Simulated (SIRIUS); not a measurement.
Here is a SIRIUS 7.10.0 calculation.

sirius.json

```json
{
  "control": {
    "processing_unit": "cpu",
    "verbosity": 2,
    "num_bands_to_print": 22,
    "print_forces": true,
    "print_stress": true
  },
  "parameters": {
    "electronic_structure_method": "pseudopotential",
    "xc_functionals": ["XC_GGA_X_PBE", "XC_GGA_C_PBE"],
    "gk_cutoff": 9.4,
    "pw_cutoff": 18.8,
    "ngridk": [9, 9, 9],
    "shiftk": [0, 0, 0],
    "smearing": "fermi_dirac",
    "smearing_width": 0.0018374661,
    "num_bands": 22,
    "num_mag_dims": 0,
    "num_dft_iter": 100,
    "energy_tol": 1e-08,
    "density_tol": 1e-06
  },
  "iterative_solver": {
    "type": "davidson",
    "min_tolerance": 1e-09,
    "tolerance_scale": [0.1, 0.25]
  },
  "mixer": {
    "type": "anderson",
    "beta": 0.7,
    "max_history": 8
  },
  "settings": {
    "tol_ne": 1e-10,
    "pseudo_grid_cutoff": 6.5
  },
  "unit_cell": {
    "lattice_vectors": [
      [5.85663920544, 0.0, 0.0],
      [0.0, 5.85663920544, 0.0],
      [0.0, 0.0, 5.85663920544]
    ],
    "atom_coordinate_units": "lattice",
    "atom_types": ["Rh", "Mg"],
    "atom_files": {
      "Mg": "Mg.json",
      "Rh": "Rh.json"
    },
    "atoms": {
      "Rh": [
        [0.5, 0.5, 0.5]
      ],
      "Mg": [
        [0.0, 0.0, 0.0]
      ]
    }
  }
}
```

Potentials or basis: PseudoDojo 0.4.1 PBE standard (scalar relativistic).

Launch:

```console
$ upf_to_json Mg.upf
$ upf_to_json Rh.upf
$ OMP_NUM_THREADS=1 sirius.scf --input=sirius.json --output=out.json --task=0
```

Question: What does it give for the band gap on the k mesh?

Answer: None (metal or under the smearing width).

Question: What does it give for the pressure?

Answer: 2.7 GPa.

The PBE single point behind this (2 atoms in its input) took 35 s of wall time on one thread of Arm Neoverse V2. The host was shared, so the time is rough.
